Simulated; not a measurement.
**EuPtAs**

Computed with an electronic-structure code (plane waves, PAW, 420 eV cutoff): PBE, scalar-relativistic, collinear spin, 10×10×10 k-mesh, Gaussian smearing of 0.05 eV; PAW files: the program's generated set soft_2.

```
CELL_PARAMETERS angstrom
-2.11433 2.11433 7.55692
2.11433 -2.11433 7.55692
2.11433 2.11433 -7.55692
ATOMIC_POSITIONS crystal
As 0.08106 0.08106 0.00000
As 0.83106 0.33106 0.50000
Eu 0.49971 0.49971 0.00000
Eu 0.24971 0.74971 0.50000
Pt 0.66631 0.16631 0.50000
Pt 0.91631 0.91631 0.00000
```

The chain of runs began from a structure of the Materials Project database, expanded in volume; all values here are this work's own. Such entries can be computed or ordered models and not known phases.

Magnetic state: ferromagnetic, site spin moments Eu 6.68 μB.

The cell above was scaled in volume, and shape and atoms were relaxed at each volume within its symmetry. Energies are counted from the cell above.

| V (Å³/atom) | ΔE (meV/atom) | P (GPa) | largest moment (μB) |
| --- | --- | --- | --- |
| 21.28 | 20.1 | 5.5 | 6.64 |
| 21.62 | 10.3 | 3.8 | 6.65 |
| 22.07 | 2.5 | 1.8 | 6.66 |
| 22.52 | 0.0 | 0.0 | 6.68 |
| 22.97 | 2.3 | -1.6 | 6.69 |
| 23.42 | 8.8 | -3.0 | 6.70 |
| 24.10 | 25.5 | -4.9 | 6.72 |
| 24.77 | 49.5 | -6.4 | 6.73 |

Question: What do the points give for the equilibrium volume, the bulk modulus and its pressure derivative (third-order Birch–Murnaghan)?

Answer: V0 = 22.52 Å³/atom, B0 = 85 GPa, B0′ = 4.8.

B0·V0 = 84.7 GPa × 22.52 Å³ = 11.90 eV/atom sets the scale: near the minimum ΔE ≈ ½ B0 V0 x², with x = V/V0 − 1, and a pressure of 0.8 GPa squeezes the volume by about 1 %. At the ends of the curve: x = −5.5 % predicts 18.0 meV/atom and the run gives 20.1; x = +10.0 % predicts 59.4 meV/atom and the run gives 49.5. The lopsidedness is anharmonic: atoms resist being pushed together more than being pulled apart.

Without a U the 4f levels of Eu lie too near the Fermi level, so their share of the states there, and what hangs on it, is overstated. These numbers lack spin–orbit coupling. The run wasn't fully tested for a lower electronic state. Site moments are of spin, integrated over atomic spheres. The run is a metal.

Time and hardware: 8 of the runs behind this (inputs of 6 atoms) took 56 to 93 s of wall time each (median 73 s), on 4 threads of AMD EPYC 9R45 (Zen 5). Launch command: `dft run input.yaml --threads 4 --pin off --max-ram 7168MiB --backend cpu --events-out ev --progress --plain --runs-dir out`. The hosts were shared, so the times are rough. The program was a development build.
